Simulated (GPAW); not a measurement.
The system is Ti3Ni.

```
Ni Ti
1.0
     3.93518    0.00000    0.00000
     0.00000    3.93518    0.00000
     0.00000    0.00000    3.93518
Ni Ti
1 3
Direct
  0.00000 0.00000 0.00000
  0.50000 0.50000 0.00000
  0.50000 0.00000 0.50000
  0.00000 0.50000 0.50000
```

The cell comes from a database or a generator and needn't be the stable form of this composition.

| Quantity | Value |
| --- | --- |
| Program | GPAW 26.7.0 |
| Task | relaxation of cell and atoms |
| Functional | PBEsol |
| Potentials or basis | PAW data sets generated in the run's folder for this functional |
| Cutoff | 600 eV |
| Basis | pw |
| k mesh | 5 × 5 × 5 |
| Occupations | fermi-dirac, width 0.05 eV |
| Spin | collinear spin, ferromagnetic start |
| Starting moments | [1.0, 1.0, 1.0, 1.0] μB |

At the start: pressure -4.9 GPa; volume 15.23 Å³/atom.

**Question.** Where does the relaxation end?

**Answer.** Over 3 steps the energy falls by 5.9 meV/atom and the volume is 14.66 Å³/atom (-3.8 %); space group Pm-3m (No. 221, to 0.05 Å); moment 0.00 μB per cell.

Step by step:
| step | energy change (eV) | largest force (eV/Å) | pressure (GPa) | volume (Å³) |
| --- | --- | --- | --- | --- |
| 1 | 0.0000 | 0.0000 | -4.89 | 60.94 |
| 2 | -0.0075 | 0.0000 | -4.28 | 60.64 |
| 3 | -0.0236 | 0.0000 | 0.17 | 58.64 |

Final structure:
```
Ni Ti
1.0
     3.88514    0.00000    0.00000
     0.00000    3.88514    0.00000
     0.00000    0.00000    3.88514
Ni Ti
1 3
Direct
  0.00000 0.00000 0.00000
  0.50000 0.50000 0.00000
  0.50000 0.00000 0.50000
  0.00000 0.50000 0.50000
```

Caveat: each step starts from the last one's moments, so a moment once lost doesn't come back; the stock nickel data set gives pressures a few GPa off other programs; the real-space grid changes only in steps as the cell moves.

The PBEsol cell relaxation behind this (4 atoms in its input) took 81 s of wall time on one thread of Intel Xeon 6975P-C (Granite Rapids). The host was shared, so the time is rough.
